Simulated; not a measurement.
**ZrO₂: energy along a strain**

ZrO₂, P4_2/nmc, a = 3.621 Å, c = 5.282 Å. This isn't the usual stable structure of the compound. The program: PBE, PAW, 420 eV, Γ-centred 6×6×4 mesh on 6 atoms, Gaussian smearing 0.05 eV; no spin polarisation. Cell vectors (Å): 3.621 0.000 0.000; 0.000 3.621 0.000; 0.000 0.000 5.282. The cell is strained by x per cent times the pattern (0 0 0 0 0 1) in the order xx yy zz yz xz xy (engineering shears), with fractional coordinates held. y is the free energy over the start, V0 = 11.544 Å³/atom. Symmetry makes y even in x.

| x (%) | y (meV/atom) |
| --- | --- |
| -4.00 | 8.78 |
| -2.00 | 2.22 |
| 0.00 | 0.00 |
| 0.50 | 0.16 |
| 1.00 | ? |
| 1.50 | 1.28 |
| 2.50 | 3.47 |
| 3.00 | 4.98 |
| 3.50 | 6.76 |

Problem. Fit y = c2 x² + c4 x⁴ to the other rows, get the stiffness along the pattern, and predict the missing energy.

Solution. Least squares on the rows shown. y = 0.5603 x² − 0.0007224 x⁴. The clamped-ion stiffness p·C·p = 2 × 5.603 eV × 160.2 / 11.544 Å³ = 156 GPa, which is C66 in these axes. At x = 1.00 the fit asked for gives 0.56 meV/atom. The run gave 0.58 meV/atom, so the fit is 0.02 meV/atom too low, within twice the rms miss on the fitted rows (0.01 meV/atom).

Time and hardware: 9 of the runs behind this (PBE single point; inputs of 6 atoms) took 1.1 to 4.1 s of wall time each (median 4.1 s), on 1 to 2 threads of Arm Neoverse V1 or Intel Xeon Platinum 8488C (Sapphire Rapids). The hosts were shared with other jobs. The program was a development build.
